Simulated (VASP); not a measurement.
The system is SrMg2.

```
CELL_PARAMETERS angstrom
3.71634 0.00000 0.00000
-1.85817 3.21844 0.00000
0.00000 0.00000 16.86461
ATOMIC_POSITIONS crystal
Sr 0.66667 0.33333 0.75000
Sr 0.33333 0.66667 0.25000
Mg 0.33333 0.66667 0.57364
Mg 0.33333 0.66667 0.92636
Mg 0.66667 0.33333 0.07364
Mg 0.66667 0.33333 0.42636
```

The cell comes from a database or a generator and needn't be the stable form of this composition.

| Quantity | Value |
| --- | --- |
| Program | VASP 6.6.1 |
| Task | relaxation of cell and atoms |
| Functional | vdW-DF |
| Potentials or basis | VASP PAW PBE potentials, release 64 (Sr_sv, Mg) |
| Cutoff | 600 eV |
| k mesh | 8 × 8 × 2 |
| Occupations | fermi-dirac, width 0.05 eV |
| Spin | no spin polarisation |

At the start: pressure 0.5 GPa; volume 33.62 Å³/atom.

How do energy, volume and symmetry change on relaxing?

Over 11 steps the energy falls by 8.4 meV/atom and the volume is 35.56 Å³/atom (+5.8 %); space group P6_3/mmc (No. 194, to 0.05 Å).

The path:
```tsv
step	energy change (eV)	largest force (eV/Å)	pressure (GPa)	volume (Å³)
1	0.0000	0.0560	0.49	201.71
2	-0.0131	0.0512	0.28	204.74
3	-0.0290	0.0448	-0.24	212.86
4	-0.0407	0.0445	-0.13	212.63
5	-0.0486	0.0446	0.09	212.12
6	-0.0487	0.0444	0.06	212.18
7	-0.0496	0.0304	0.01	213.00
8	-0.0500	0.0147	-0.04	213.96
9	-0.0502	0.0051	0.00	213.43
10	-0.0502	0.0014	0.01	213.22
11	-0.0502	0.0017	0.00	213.33
```

Final structure:
```
Sr Mg
1.0
     3.88672    0.00000    0.00000
    -1.94336    3.36600    0.00000
     0.00000    0.00000   16.30657
Sr Mg
2 4
Direct
  0.66667 0.33333 0.75000
  0.33333 0.66667 0.25000
  0.33333 0.66667 0.57129
  0.33333 0.66667 0.92871
  0.66667 0.33333 0.07129
  0.66667 0.33333 0.42871
```

Caveat: the PAW data sets were made with another functional, which shifts forces and pressure a little.

The vdW-DF cell relaxation behind this (6 atoms in its input) took 22 min (wall time) on one MPI rank of Intel Xeon 6975P-C (Granite Rapids). Launch command: `mpirun -np 1 vasp_std > vasp.out`. The host was shared, so the time is rough.
